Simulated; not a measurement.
SrHg: eigenvalues along the path

```
Sr Hg
1.0
     3.96300    0.00000    0.00000
     0.00000    3.96300    0.00000
     0.00000    0.00000    3.96300
Sr Hg
1 1
Direct
  0.50000 0.50000 0.50000
  0.00000 0.00000 0.00000
```

Atom numbers follow the list: Sr1, Hg2.

Structure from Materials Project entry mp-542 (possibly hypothetical), not relaxed further.

Level of theory: DFT, PBE, all-electron LAPW, Dirac equation with spin-orbit coupling.

The runs use a Γ-centred 9×9×9 k mesh, Fermi–Dirac smearing of 0.05 eV, basis error target 1 meV/atom, no spin polarisation.

Path points, in fractions of the reciprocal vectors: Γ (0.000, 0.000, 0.000), X (0.000, 0.500, 0.000), M (0.500, 0.500, 0.000), R (0.500, 0.500, 0.500). Levels in eV from the Fermi level, one of each degenerate spinor pair; bands 41 to 69, counted from the lowest band of the run. The gap is zero.

```
# k(1/Å) point b41 b43 b45 b47 b49 b51 b53 b55 b57 b59 b61 b63 b65 b67 b69
0.000 Γ -18.65 -17.49 -17.49 -8.27 -8.27 -6.83 -6.53 -6.53 -6.31 1.54 1.54 3.04 4.42 4.42 5.28
0.159 - -18.65 -17.51 -17.49 -8.27 -8.26 -6.71 -6.53 -6.51 -6.31 1.29 1.54 2.90 3.87 3.94 5.30
0.317 - -18.67 -17.55 -17.48 -8.26 -8.23 -6.52 -6.52 -6.32 -6.32 0.38 1.56 2.69 3.28 3.62 5.27
0.476 - -18.69 -17.60 -17.48 -8.26 -8.21 -6.50 -6.47 -6.33 -5.77 -0.86 1.57 2.30 2.76 4.27 5.23
0.634 - -18.72 -17.64 -17.47 -8.25 -8.19 -6.50 -6.44 -6.34 -5.09 -2.01 1.59 2.01 2.43 5.20 5.32
0.793 X -18.72 -17.65 -17.47 -8.25 -8.18 -6.49 -6.42 -6.34 -4.68 -2.59 1.60 1.91 2.32 5.18 6.14
0.951 - -18.73 -17.66 -17.48 -8.25 -8.19 -6.49 -6.42 -6.36 -4.66 -2.43 1.70 1.80 2.33 5.04 6.15
1.110 - -18.73 -17.66 -17.50 -8.25 -8.20 -6.51 -6.43 -6.36 -4.60 -1.98 1.31 1.92 2.62 4.73 6.11
1.268 - -18.75 -17.68 -17.52 -8.26 -8.21 -6.53 -6.49 -6.30 -4.47 -1.32 0.65 2.04 3.15 4.41 5.98
1.427 - -18.76 -17.70 -17.52 -8.27 -8.22 -6.55 -6.54 -6.26 -4.31 -0.63 0.14 1.78 3.77 4.19 5.81
1.585 M -18.76 -17.71 -17.52 -8.27 -8.23 -6.56 -6.56 -6.24 -4.23 -0.39 0.10 1.47 4.09 4.13 5.70
1.810 - -18.75 -17.69 -17.52 -8.27 -8.22 -6.54 -6.53 -6.27 -4.42 -0.61 0.05 1.99 3.59 4.19 5.79
2.034 - -18.73 -17.65 -17.52 -8.25 -8.21 -6.52 -6.46 -6.35 -5.06 -0.53 0.38 2.30 3.02 4.43 5.31
2.258 - -18.69 -17.58 -17.51 -8.25 -8.22 -6.51 -6.46 -6.36 -5.91 0.34 0.88 2.24 2.95 4.74 4.78
2.482 - -18.66 -17.52 -17.50 -8.26 -8.25 -6.61 -6.52 -6.50 -6.31 1.25 1.41 2.57 3.44 4.33 5.14
2.707 Γ -18.65 -17.49 -17.49 -8.27 -8.27 -6.83 -6.53 -6.53 -6.31 1.54 1.54 3.04 4.42 4.42 5.28
2.981 - -18.66 -17.52 -17.51 -8.26 -8.25 -6.54 -6.51 -6.46 -6.31 1.21 1.39 2.15 3.53 3.94 5.59
3.256 - -18.71 -17.57 -17.56 -8.23 -8.22 -6.46 -6.44 -6.40 -5.58 0.56 1.05 1.14 3.15 3.26 5.71
3.530 - -18.75 -17.63 -17.62 -8.22 -8.19 -6.49 -6.36 -6.35 -4.55 -0.19 0.33 1.14 3.39 3.40 4.56
3.805 - -18.79 -17.67 -17.67 -8.19 -8.17 -6.53 -6.26 -6.25 -3.46 -0.96 -0.44 0.47 4.12 4.31 4.35
4.080 R -18.81 -17.69 -17.69 -8.17 -8.17 -6.53 -6.21 -6.21 -2.50 -1.42 -0.75 -0.75 5.14 5.24 5.24
4.304 - -18.80 -17.68 -17.67 -8.18 -8.17 -6.53 -6.26 -6.23 -3.23 -1.10 -0.56 0.21 4.20 4.37 4.97
4.528 - -18.77 -17.67 -17.61 -8.22 -8.18 -6.52 -6.36 -6.29 -4.01 -0.97 -0.03 1.91 3.28 3.42 4.56
4.752 - -18.75 -17.66 -17.55 -8.24 -8.19 -6.49 -6.43 -6.35 -4.46 -1.54 0.83 2.39 2.68 3.90 5.22
4.976 - -18.73 -17.66 -17.49 -8.25 -8.19 -6.49 -6.41 -6.37 -4.64 -2.28 1.66 1.80 2.38 4.84 6.18
5.201 X -18.72 -17.65 -17.47 -8.25 -8.18 -6.49 -6.42 -6.34 -4.68 -2.59 1.60 1.91 2.32 5.18 6.14
6.322 R -18.81 -17.69 -17.69 -8.17 -8.17 -6.53 -6.21 -6.21 -2.50 -1.42 -0.75 -0.75 5.14 5.24 5.24
6.480 - -18.80 -17.69 -17.67 -8.17 -8.17 -6.53 -6.24 -6.21 -2.94 -1.22 -0.68 -0.19 4.32 5.06 5.11
6.639 - -18.79 -17.69 -17.63 -8.20 -8.18 -6.53 -6.33 -6.22 -3.53 -0.98 -0.49 1.07 3.15 4.77 4.79
6.797 - -18.78 -17.70 -17.58 -8.23 -8.20 -6.54 -6.44 -6.23 -3.94 -0.71 -0.22 2.24 2.61 4.44 4.46
6.956 - -18.77 -17.71 -17.54 -8.26 -8.22 -6.55 -6.53 -6.24 -4.16 -0.48 0.01 1.67 4.18 4.22 4.27
7.115 M -18.76 -17.71 -17.52 -8.27 -8.23 -6.56 -6.56 -6.24 -4.23 -0.39 0.10 1.47 4.09 4.13 5.70
```

Cost: the run behind this (2 atoms in its input) took 2.5 min of wall time on one thread (processor not recorded). The command was `dft run input.yaml --threads 1 --pin off --max-ram 2048MiB --backend cpu --events-out ev --progress --plain --runs-dir out`. The program was a development build.
